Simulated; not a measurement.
Runs of the program on Ir. It takes space group Fm-3m (No. 225, cubic). The conventional cell has a = 3.831 Å, b = 3.831 Å, c = 3.831 Å, α = 90.00°, β = 90.00°, γ = 90.00°. Ir (site symmetry m-3m) is surrounded by 12 Ir at 2.71 Å.

| task | level | potentials or basis | spin | cell | k mesh | cutoff (eV) | smearing | basis error allowed | mesh quality | pressure (GPa) |
| --- | --- | --- | --- | --- | --- | --- | --- | --- | --- | --- |
| band structure | PBE | all-electron LAPW, relativistic spinors | SOC, no magnetisation | as given | 9 × 9 × 9 | 284 | fermi-dirac 0.05 eV | 0.001 eV/atom | coarse | 11.6 |
| band structure | BLYP | all-electron LAPW, scalar-relativistic | off | as given | 12 × 12 × 12 | 284 | fermi-dirac 0.05 eV | 0.001 eV/atom | not flagged | 28.7 |
| relaxation of cell and atoms | revPBE | all-electron LAPW, scalar-relativistic | off | relaxed | 12 × 12 × 12 | - | fermi-dirac 0.05 eV | 0.001 eV/atom | not flagged | 0.0 |
| single point | PBE | all-electron LAPW, scalar-relativistic | off | as given | 5 × 5 × 5 | 263 | fermi-dirac 0.06 eV | 0.002 eV/atom | coarse | 16.2 |
| band structure | PBEsol | all-electron LAPW, relativistic spinors | SOC, no magnetisation | as given | 9 × 9 × 9 | 284 | fermi-dirac 0.05 eV | 0.001 eV/atom | coarse | (a) |

Problem. Estimate the missing entries.

Solution. (a) -0.2.

Caveats: some runs use coarse meshes; the k mesh is thin for a metal, which can move the energy by tens of meV per atom (some runs); the pressure on the cell as given is tens of GPa (some runs); so large a pressure means that the cell lies far from this level's equilibrium, or that cutoff or potentials fall short (some runs).

Wall time of the runs: PBE single point, 1.5 s; BLYP band structure, 9.8 s; revPBE cell relaxation, 26 s; PBEsol band structure with spin-orbit coupling, 61 s; PBE band structure with spin-orbit coupling, 61 s. They ran on one thread of Arm Neoverse V1 or Arm Neoverse V2. Launch command: `dft run input.yaml --threads 1 --pin off --max-ram 3072MiB --backend cpu --events-out ev --progress --plain --runs-dir out`. Each time covers all that its run computed. The hosts were shared with other jobs. The program was a development build.
